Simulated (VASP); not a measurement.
Write the native input for VASP 6.6.1 that does the following.

```
Task                   : single point
Functional             : PBE
Potentials or basis    : VASP PAW PBE potentials, release 64 (Ba_sv, Sr_sv, O)
Cutoff                 : 520 eV
k mesh                 : 6 × 6 × 6
Occupations            : gaussian, width 0.1 eV
Spin                   : no spin polarisation
Dipole correction      : no
Further INCAR settings : ALGO = Normal; EDIFF = 1e-07; NBANDS = 24
```

The structure of BaSrO2 lies in POSCAR:

```
BaSrO2
1.0
    1.9105812687      1.1030746098      6.2569878754
   -1.9105812687      1.1030746098      6.2569878754
    0.0000000000     -2.2061492196      6.2569878754
Ba Sr O
1 1 2
Direct
    0.0000000000      0.0000000000      0.0000000000
    0.5000000000      0.5000000000      0.5000000000
    0.7555010000      0.7555010000      0.7555010000
    0.2444990000      0.2444990000      0.2444990000
```

The cell comes from a database or a generator and needn't be the stable form of this composition.

One way to write it, as run:

INCAR

```
SYSTEM = BaSrO2
PREC     = Accurate       ! precision mode
ENCUT    = 520            ! plane-wave cutoff, eV
EDIFF    = 1E-7           ! SCF threshold, eV
ISMEAR   = 0              ! smearing method
SIGMA    = 0.1            ! smearing width, eV
LREAL    = .False.        ! projectors in reciprocal space
LASPH    = .True.         ! aspherical terms in the spheres
NELM     = 100            ! most SCF steps
ALGO     = Normal         ! electronic algorithm
ISIF     = 2              ! what is computed and relaxed
LWAVE    = .False.        ! write WAVECAR
LCHARG   = .True.         ! write CHGCAR
GGA      = PE             ! functional
LELF     = .True.         ! ELF
LVHAR    = .True.       
NBANDS   = 24             ! bands
```

KPOINTS

```
regular mesh
0
Gamma
  6 6 6
  0 0 0
```

Potentials or basis: VASP PAW PBE potentials, release 64 (Ba_sv, Sr_sv, O).

The run is started by

```sh
$ cat potpaw_PBE.64/Ba_sv/POTCAR potpaw_PBE.64/Sr_sv/POTCAR potpaw_PBE.64/O/POTCAR > POTCAR
$ mpirun -np 1 vasp_std > vasp.out
```

It gave:

```json
{"Pressure": "0.1 GPa", "Largest force": "0.032 eV/Å", "Band gap on the k mesh": "2.58 eV, direct"}
```

Caveat: spin-orbit coupling is left out, which moves the levels of the heavy elements.

Wall time 110 s on 1 thread of AMD EPYC 9R45 96-Core Processor (Zen 5), on a shared host, peak memory 0.35 GiB.
